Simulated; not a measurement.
**FePt: predicting SCF behaviour**

The cell (2 atoms) is FePt as an experimental structure (space group P4/mmm). Source: COD entry 1540807, which need not be the ambient phase.

```
CELL_PARAMETERS angstrom
2.72165 0.00000 0.00000
0.00000 2.72165 0.00000
0.00000 0.00000 3.70000
ATOMIC_POSITIONS crystal
Fe 0.50000 0.50000 0.50000
Pt 0.00000 0.00000 0.00000
```

Site labels below count the atoms in this order, from 1.

Method: DFT, PBE, PAW, plane waves, scalar-relativistic (development build ahead of 0.2.0).

- Plane-wave cutoff: 420 eV
- k-point mesh: 11×11×9 (Γ-centred)
- Occupations: Fermi–Dirac smearing, 0.1 eV
- Valence electrons: 34
- Spin: collinear, starting moments Fe1 4.00 μB

Site moments are integrals over atomic spheres and don't add up to the total.

The starting density is a sum of atomic densities. β is the mixing step of the charge; the magnetisation has a step of its own, which the program sets unless it is named.

With one magnetic atom in the cell its copies can only be parallel; orders in a larger cell may lie lower. Only one magnetic start was run, with no search, so the state need not be the lowest.

Default run: converged in 13 iterations, ferromagnetic, site moments Fe1 2.94, Pt2 0.39 μB, total 3.27 μB per cell, no gap on the k-mesh. The search for lower states is off, and runs that name a mixer don't switch to direct minimisation.

Q: What happens with 1 band beyond the filled ones (limit 80 iterations)?

A: Input refused. inconsistent input (scf.n_extra_bands): n_bands = 18 cannot host the net starting moment |Σ_I m_I| = 4.0000 μB: with N_el = 34 the majority spin channel must hold (N_el + |M|)/2 = 19.0000 electrons at no more than one per band — at least 19 bands (18 bands cap the reachable moment at 2·n_bands − N_el = 2.0000 μB) [...]

Q: Change to Anderson, β 0.2, history 4, no preconditioner (limit 80 iterations). Does it converge, and to what?

A: Converged in 19 iterations: the same free energy.

Q: Change to Broyden, β 0.3, preconditioner local Kerker (limit 80 iterations). Does it converge, and to what?

A: Converged in 15 iterations: the same free energy.

Q: Rank these settings by the iterations they needed, fewest first.
A. Broyden, β 0.5, history 8, no preconditioner
B. default SCF settings
C. Broyden, β 0.3, preconditioner local Kerker
D. Anderson, β 0.2, history 4, no preconditioner

A: B (13), A (14), C (15), D (19).

The run was started with:
```sh
dft run input.yaml --threads 2 --pin off --max-ram 5120MiB --backend cpu --events-out ev --progress --plain --runs-dir out
```

Machine: 2 threads of Arm Neoverse V2, with other jobs on the host.

Q: Estimate the wall time and peak memory of the default run on this machine.

A: 4.4 s, 0.38 GiB (13 iterations, 105 k-points after symmetry).
